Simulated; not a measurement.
# Ga2AsP: the effect of functional

Ga2AsP:

```
As Ga P
1.0
     1.96511    1.13456    6.41726
    -1.96511    1.13456    6.41726
     0.00000   -2.26911    6.41726
As Ga P
1 2 1
Direct
  0.87507 0.87507 0.87507
  0.49751 0.49751 0.49751
  0.00244 0.00244 0.00244
  0.37498 0.37498 0.37498
```

The cell comes from a database or a generator and needn't be the stable form of this composition.

Alike in all runs:

```yaml
Program: an electronic-structure code
Task: band structure
Potentials_or_basis: all-electron LAPW, scalar-relativistic
Cutoff: 299 eV (chosen from the basis error)
Basis_error_allowed: 0.002 eV/atom
k_mesh: 8 × 8 × 8
Occupations: fermi-dirac, width 0.05 eV
Spin: no spin polarisation
```

```tsv
functional	gap on the mesh (eV)	pressure (GPa)	largest force (eV/Å)
LDA	?	?	?
PBEsol	0.93	-0.4	0.02
r2SCAN	1.46	0.1	0.02
```

**Question.** What does the run with functional LDA give?

**Answer.** gap on the mesh 0.79 eV; pressure -2.5 GPa; largest force 0.01 eV/Å.

Runs at the PBE level aren't shown here.

Wall-clock times with 4 atoms in the input: LDA band structure, 58 s; PBEsol band structure, 62 s; r2SCAN band structure, 70 s. They ran on 2 threads of Intel Xeon Platinum 8259CL (Skylake/Cascade Lake). Each time covers all that its run computed. The hosts were shared, so the times are rough. The program was a development build.
